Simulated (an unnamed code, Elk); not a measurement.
## Core levels of PbF2

```yaml
crystal:
  lattice:
    - [0.00000, 2.96985, 2.96985]
    - [2.96985, 0.00000, 2.96985]
    - [2.96985, 2.96985, 0.00000]
  atoms:
    - { symbol: Pb, position: [0.00000, 0.00000, 0.00000] }
    - { symbol: F, position: [0.25000, 0.25000, 0.25000] }
    - { symbol: F, position: [0.75000, 0.75000, 0.75000] }
```

Atom numbers follow the list: Pb1, F2, F3.

The cell is COD entry 9014557, as deposited and not checked against the literature; nothing was relaxed.

Theory: DFT, PBE, all-electron APW+lo, Dirac cores, scalar-relativistic bands (Elk 11.2.3 with local patches).

Sampling and basis: a Γ-centred 7×7×7 k mesh, Fermi–Dirac smearing of 0.0272 eV, R·Kmax = 8 on the mean sphere radius, lmax = 10, no spin polarisation; the unnamed code's LAPW agrees with Elk's plain run of this crystal within 0.15 eV in the gap (where the two part, Elk's levels and gaps are left out).

Levels are Kohn–Sham eigenvalues in eV below the valence-band top. Cores are solved by the Dirac equation on point nuclei, without Breit or QED terms; the bands are scalar-relativistic. These are initial-state values: measured binding energies are usually larger (except deep s levels of the heaviest atoms), while splittings and shifts carry over better.

Pb1 (sphere radius 2.61 bohr, 79.68 e inside): 1s 87975.1, 2s 15715.7, 2p1/2 15089.7, 2p3/2 12899.8, 3s 3766.9, 3p1/2 3484.9, 3p3/2 2996.3, 3d3/2 2533.8, 3d5/2 2429.8, 4s 847.50, 4p1/2 725.53, 4p3/2 605.92, 4d3/2 407.53, 4d5/2 385.22, 4f5/2 128.44, 4f7/2 123.40, 5s 136.90, 5p1/2 95.33, 5p3/2 73.01
F2 (sphere radius 1.86 bohr, 8.77 e inside): 1s 652.44

Wall time of the runs with 3 atoms in the input: unnamed code, 24 s on one thread of Arm Neoverse V2. The times give a sense of scale. Some hosts were shared, so the times are rough. The unnamed code was a development build.
